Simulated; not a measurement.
**ZrOs: reading a single point**

```
CELL_PARAMETERS angstrom
3.31495 0.00000 0.00000
0.00000 3.31495 0.00000
0.00000 0.00000 3.31495
ATOMIC_POSITIONS crystal
Zr 0.50000 0.50000 0.50000
Os 0.00000 0.00000 0.00000
```

The numbers come from plane-wave PAW DFT: PBE, spin-orbit coupling, 420 eV, 8×8×8 Γ-centred k points, cold occupations (width 0.0238 eV). Nothing was relaxed.

The state carries no moments; the state need not be the lowest.

Stress: The pressure is -5.5 GPa (compression positive), so with the atoms held at these fractions the cell would first shrink.
Charges: Bader charges in e: Zr +1.55, Os -1.55. In the mean Zr gives up most and Os takes most.
Formation energy: -0.52 eV an atom against the elements' usual phases (free molecules for gases, crystals otherwise, with no correction for O₂ or N₂), so it is bound against them; other compounds may still compete. Relaxing would lower it.
Electronic structure: It is a metal, with about 0.59 states/eV a cell as the mean within 0.25 eV of the Fermi level, mostly Zr d (50 %) and Os d (25 %).

Origin: a database entry at a rescaled volume.

Timing: the run behind this (2 atoms in its input) took 11 s of wall time on 2 threads (processor not recorded). The program was a development build.
